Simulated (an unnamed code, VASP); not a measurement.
Li: VASP beside the unnamed code

Contents of INCAR:

```
PREC = Accurate ; ENCUT = 520
EDIFF = 1E-8 ; ISMEAR = -1
SIGMA = 0.05 ; LREAL = F
LASPH = T ; NELM = 60
ALGO = Normal ; ISIF = 2
LWAVE = F ; LCHARG = F
LEFG = T ; NBANDS = 8
```

KPOINTS

```
Automatic mesh
0
Gamma
  16 16 16
```

Contents of POSCAR:

```
Li
1.0
    0.0000000000      2.2020000000      2.2020000000
    2.2020000000      0.0000000000      2.2020000000
    2.2020000000      2.2020000000      0.0000000000
Li
1
Direct
    0.0000000000      0.0000000000      0.0000000000
```

Input for the unnamed code:

```yaml
crystal:
  lattice:
    - [0.0, 2.202, 2.202]
    - [2.202, 0.0, 2.202]
    - [2.202, 2.202, 0.0]
  atoms:
    - { symbol: Li, position: [0.0, 0.0, 0.0] }
kpoints:
  mp_grid: { grid: [16, 16, 16] }
  band_path:
    path:
      - [0.0, 0.0, 0.0]
      - [0.5, 0.0, 0.5]
      - [0.625, 0.25, 0.625]
      - [0.375, 0.375, 0.75]
      - [0.0, 0.0, 0.0]
      - [0.5, 0.5, 0.5]
      - [0.5, 0.25, 0.75]
      - [0.5, 0.0, 0.5]
    npoints: 5
scf:
  occupations: { method: fermi_dirac, width: 0.05 }
hamiltonian:
  xc: lda
  pseudopotentials: { kind: paw }
output:
  forces: true
  stress: true
  eigenvalues: true
  efg: { contact_densities: true }
```

Alike in both runs: task electric field gradients; functional LDA; k mesh 16 × 16 × 16; occupations fermi-dirac, width 0.05 eV; no spin polarisation.

|  | VASP | unnamed code |
| --- | --- | --- |
| version | VASP 6.6.1 | unnamed code |
| potentials or method | VASP PAW LDA potentials, release 64 (Li_sv) | PAW with the unnamed code's default frozen-core files, scalar-relativistic |
| plane-wave cutoff (eV) | 520 | 420 |
| valence electrons in the cell | 3 | 3 |

```csv
,VASP,unnamed code,unnamed code less VASP
Vzz of the field gradient on the site that differs most (V/Å²),0.0,0.0,0.00
```

Time and hardware:

|  | VASP | unnamed code |
| --- | --- | --- |
| wall time | not given | 1.6 s |
| run on | 1 core | 1 thread |
| processor | Intel Xeon 6975P-C | Arm Neoverse V2 |
| launch command | `mpirun -np 1 vasp_std > vasp.out` | `dft run input.yaml --threads 1 --pin off --max-ram 2048MiB --backend cpu --events-out ev --progress --plain --runs-dir out` |

Each time is that of a single run on a shared host, so it is rough. A time includes anything else that the run computed. The unnamed code was a development build. These times show the scale of the cost.
